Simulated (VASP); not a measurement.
SnAs:

```
Sn As
1.0
     0.00000    2.84050    2.84050
     2.84050    0.00000    2.84050
     2.84050    2.84050    0.00000
Sn As
1 1
Direct
  0.00000 0.00000 0.00000
  0.50000 0.50000 0.50000
```

| Item | Value |
| --- | --- |
| Program | VASP 6.6.1 |
| Task | relaxation of cell and atoms |
| Functional | PBEsol |
| Potentials or basis | VASP PAW PBE potentials, release 64 (Sn_d, As) |
| Cutoff | 520 eV |
| k mesh | 10 × 10 × 10 |
| Occupations | gaussian, width 1 eV |
| Spin | no spin polarisation |

At the start: pressure 2.4 GPa; volume 22.92 Å³/atom.

Problem. Where does the relaxation end?

Solution. Over 15 steps the energy falls by 5.7 meV/atom and the volume is 23.69 Å³/atom (+3.4 %); space group Fm-3m (No. 225, to 0.05 Å).

The path:
| step | energy change (eV) | largest force (eV/Å) | pressure (GPa) | volume (Å³) |
| --- | --- | --- | --- | --- |
| 1 | 0.0000 | 0.0000 | 2.39 | 45.84 |
| 2 | -0.0089 | 0.0000 | -1.00 | 48.15 |
| 3 | -0.0113 | 0.0000 | -0.03 | 47.40 |
| 4 | -0.0113 | 0.0000 | 0.04 | 47.37 |
| 5 | -0.0113 | 0.0000 | 0.05 | 47.37 |
| 6 | -0.0113 | 0.0000 | 0.04 | 47.37 |
| 7 | -0.0113 | 0.0000 | 0.04 | 47.37 |
| 8 | -0.0113 | 0.0000 | 0.04 | 47.37 |
| 9 | -0.0113 | 0.0000 | 0.04 | 47.37 |
| 10 | -0.0113 | 0.0000 | 0.04 | 47.37 |
| 11 | -0.0113 | 0.0000 | 0.04 | 47.37 |
| 12 | -0.0113 | 0.0000 | 0.05 | 47.37 |
| 13 | -0.0113 | 0.0000 | 0.03 | 47.37 |
| 14 | -0.0113 | 0.0000 | 0.02 | 47.38 |
| 15 | -0.0113 | 0.0000 | 0.01 | 47.39 |

Final structure:
```yaml
crystal:
  lattice:
    - [0.00000, 2.87217, 2.87217]
    - [2.87217, 0.00000, 2.87217]
    - [2.87217, 2.87217, 0.00000]
  atoms:
    - { symbol: Sn, position: [0.00000, 0.00000, 0.00000] }
    - { symbol: As, position: [0.50000, 0.50000, 0.50000] }
```

Caveat: the PAW data sets were made with another functional, which shifts forces and pressure a little.

Time and hardware: the PBEsol cell relaxation behind this (2 atoms in its input) took 65 s (wall time) on one MPI rank of Intel Xeon 6975P-C (Granite Rapids). Command: `mpirun -np 1 vasp_std > vasp.out`. The host was shared with other jobs, which can slow a run.
